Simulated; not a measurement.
KCrF₃: which magnetic state is lowest?

The calculation used DFT r2SCAN, scalar-relativistic, plane waves, PAW.

```
K Cr F
1.0
     4.21964    0.00000    0.00000
     0.00000    4.21964    0.00000
     0.00000    0.00000    4.21964
K Cr F
1 1 3
Direct
  0.50000 0.50000 0.50000
  0.00000 0.00000 0.00000
  0.50000 0.00000 0.00000
  0.00000 0.00000 0.50000
  0.00000 0.50000 0.00000
```

```json
{
 "plane-wave cutoff": "500 eV",
 "Γ-centred k-mesh": "8×8×8",
 "occupation rule": "Gaussian smearing, 0.1 eV",
 "list of starting moments (μB, in atom order)": "0 3 0 0 0",
 "check for lower electronic states after the SCF": "off"
}
```

All runs keep this geometry, which isn't relaxed for the lowest state (largest force there 0.000 eV/Å, pressure -4.2 GPa) and needn't be a stable compound; relaxing each order would shift the differences by some 30 meV/atom, going by the pressures and a bulk modulus of about 150 GPa. A propagation vector, in units of the reciprocal vectors, doubles the cell, which takes an equally dense mesh. r2SCAN tends to overstate moments in metals, so a weak moment here may be absent in the real material. Site moments are spin moments in atom-centred spheres that scale with the neighbour distance. The states are those that the runs reached from these starts; a lower one can exist.

Starts tried: no spin; ferromagnetic; antiferromagnetic, doubled cell, propagation vector (0, 0, 1/2). Which state comes out lowest, and what are the moments?

The lowest state is ferromagnetic, reached from the start “ferromagnetic”, with site moments (μB) Cr +3.30.

```json
{"start": "no spin", "ends": "non-magnetic", "energy above lowest (meV/atom)": "588", "site moments (μB)": "none over 0.05", "gap on mesh (eV)": "metal", "P (GPa)": "-10.3"}
{"start": "ferromagnetic", "ends": "ferromagnetic", "energy above lowest (meV/atom)": "0.00", "site moments (μB)": "Cr +3.30", "gap on mesh (eV)": "metal", "P (GPa)": "-4.2"}
{"start": "antiferromagnetic, doubled cell, propagation vector (0, 0, 1/2)", "ends": "antiferromagnetic", "energy above lowest (meV/atom)": "17.6", "site moments (μB)": "Cr +3.28, Cr -3.28", "gap on mesh (eV)": "metal", "P (GPa)": "-4.0"}
```

Symmetry holds off the tilts and polar distortions that many cubic perovskites undergo.

Cost: 3 runs of about 2.3 core-minutes in all, on Arm Neoverse V2 (shared hosts).